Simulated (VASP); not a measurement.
**NbAgO3 under changes of volume**

One of the cells (13.292 Å³/atom); the others are scaled copies at fixed shape and fractional positions:

```
Ag Nb O
1.0
     4.05064    0.00000    0.00000
     0.00000    4.05064    0.00000
     0.00000    0.00000    4.05064
Ag Nb O
1 1 3
Cartesian
  2.0253 2.0253 2.0253
  0.0000 0.0000 0.0000
  0.0000 0.0000 2.0253
  0.0000 2.0253 0.0000
  2.0253 0.0000 0.0000
```

The cell comes from a database or a generator and needn't be the stable form of this composition.

```yaml
Program: VASP 6.6.1
Functional: PBEsol
Potentials_or_basis: VASP PAW PBE potentials, release 64 (Ag, Nb_sv, O)
Cutoff: 520 eV
k_mesh: 7 × 7 × 7
Occupations: fermi-dirac, width 0.05 eV
Spin: no spin polarisation
```

| volume (Å³/atom) | energy over the lowest point (meV/atom) | pressure (GPa) | gap on the mesh (eV) |
| --- | --- | --- | --- |
| 12.250 | 0.00 | 1.0 | 1.47 |
| 12.510 | 1.63 | -3.3 | 1.45 |
| 12.771 | 9.86 | -7.1 | 1.42 |
| 13.292 | 43.26 | -13.6 | 1.36 |
| 13.553 | 67.20 | -16.2 | 1.33 |
| 13.814 | ? | ? | ? |

**Question.** What does the run at 13.814 Å³/atom give?

**Answer.** Energy over the lowest point 95.20 meV/atom; pressure -18.6 GPa; gap on the mesh 1.30 eV.

Worked out: A Birch-Murnaghan fit of order 3 (a polynomial in V^(-2/3)) to the other rows has its minimum at 12.32 Å³/atom with B0 = V·E''(V) = 210 GPa and B' = 4.7. It gives 95.24 meV/atom at 13.814 Å³/atom, against the run's 95.20, and -dE/dV = -18.4 GPa, against -18.6. A straight line through the other rows of the gap, of slope -1.42 eV per unit of ln V, extrapolates to 1.31 eV, against the run's 1.30.

Energies are extrapolated to zero smearing.

Caveats: the PAW data sets were made with another functional, which shifts forces and pressure a little; an odd mesh through Γ misses points on the zone boundary, where band edges often lie. Spin-orbit coupling on Ag, Nb is left out.

Time and hardware: 6 timed runs behind this (PBEsol equation of state; inputs of 5 atoms) took 17 to 20 s of wall time each (median 18 s), on 2 MPI ranks of Intel Xeon Platinum 8375C (Ice Lake). Launch command: `mpirun -np 2 vasp_std > vasp.out`. The hosts were shared, so the times are rough.
